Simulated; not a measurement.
AlCr2C (P6_3/mmc)

The calculation used DFT PBEsol, scalar-relativistic, plane waves, PAW.

Plane waves to 420 eV, a k mesh through Γ of 12×12×4 on the computed 8-atom cell and Gaussian smearing (0.10 eV); no spin polarisation.

The structure is relaxed at this level of theory with its symmetry kept. Whether it is the stable form of this composition wasn't checked.

It takes space group P6_3/mmc (No. 194, hexagonal). The conventional cell has a = 2.814 Å, b = 2.814 Å, c = 12.583 Å, α = 90.00°, β = 90.00°, γ = 120.00°. Al (site symmetry -6m2) has 6 Cr at 2.64 Å and 6 Al at 2.81 Å as nearest neighbours. Cr (site symmetry 3m) has 3 C at 1.94 Å as nearest neighbours. C (site symmetry -3m) is surrounded by 6 Cr at 1.94 Å.

| Property | Result |
| --- | --- |
| Volume per atom | 10.78 Å³ |
| Formation energy from the elements' standard states (uncorrected) | -0.228 eV/atom |
| Kohn–Sham band gap | none (metal) |
| Density of states at the Fermi level | 5.84 states/eV per cell |
| Löwdin character within 0.5 eV of the Fermi level | Cr 3d 91 % |
| Bulk modulus | 200 GPa |
| Its pressure derivative | 4.4 |

Spin polarisation was left out, and a magnetic state may lie lower.

A ferromagnetic start lost its moments in a first run, so spin was left out; other magnetic orders weren't tried.

Cost: 6 runs of about 14 core-minutes in all, on AMD EPYC 7571 (shared hosts).